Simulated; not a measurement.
A plane-wave DFT run (scalar-relativistic PAW potentials unless the input names others): input and command.

```yaml
crystal:
  lattice:
    - [3.1136926464, 0.0, 0.0]
    - [-1.5568463232, 2.6965369313, 0.0]
    - [0.0, 0.0, 5.1827532083]
  atoms:
    - { symbol: Al, position: [0.3333333333, 0.6666666667, 0.0015080761] }
    - { symbol: Al, position: [0.6666666667, 0.3333333333, 0.5015080761] }
    - { symbol: "N", position: [0.3333333333, 0.6666666667, 0.3834919239] }
    - { symbol: "N", position: [0.6666666667, 0.3333333333, 0.8834919239] }
basis:
  ecutwfc: 420
kpoints:
  mp_grid: { grid: [12, 12, 6] }
hamiltonian:
  xc: pbesol
scf:
  occupations: { method: gaussian, width: 0.05 }
  max_iter: 2
output:
  forces: true
  eigenvalues: true
  stress: true
```

```bash
dft run input.yaml --threads 2 --pin off --max-ram 5120MiB --backend cpu --events-out ev --progress --plain --runs-dir out
```

Abridged log:
```
Basis set: ecut = 420 eV, 857 PW (Γ), exchange–correlation on 48×48×72 points (8 copies of the dense FFT grid, shifted against one another)
Bands: 12, of which v1, the nominal top of the filled ones, is band 8 counted from 1 (7 counted from 0)
Symmetry: 12 space group operations
k-points: 76 of 864 (time reversal used)
SCF iter   1: F=—  HF=-1811.847130 eV  |F-HF|=—  |Δ(HF+E_count)|=         —  Δρ=1.03e-2  dr2=4.97e-2  ethr=1.77e-3  ⟨swp⟩=3.6  Hψ=11384  notcnv=0
SCF iter   2: F=—  HF=-1811.832989 eV  |F-HF|=—  |Δ(HF+E_count)|=   1.41e-2  Δρ=1.28e-3  dr2=7.73e-4  ethr=3.11e-4  ⟨swp⟩=3.0  Hψ=6310  notcnv=0
```

Question: What is wrong with this input?

Answer: The fault is too few SCF iterations (scf.max_iter: not typed → 2, the first being the value of the sound run). Setting it back cures it. The log, from which this was withheld above, says: «Error: did not converge after 2 iterations: dr2 = 7.73e-4 (threshold 1.00e-7), under the density mixer `msr1`, which `scf.mixing.algorithm: auto` chose by the deck's other keys (type `scf.mixing.algorithm: msr1` to keep it); raise `scf.max_iter`, which need not help a stalled SCF, or adjust the mixing (`scf.mixing`) or, under a smearing, its width (`scf.occupations.width` …» The run stopped without converging. A reference run from the same start on usual settings converged with pressure -6.62 GPa, largest force 0.320 eV/Å, gap on the mesh 3.83 eV.

It took 2 s on 2 threads of Intel(R) Xeon(R) Processor @ 2.70GHz, with other jobs on the host, peak memory 0.33 GiB.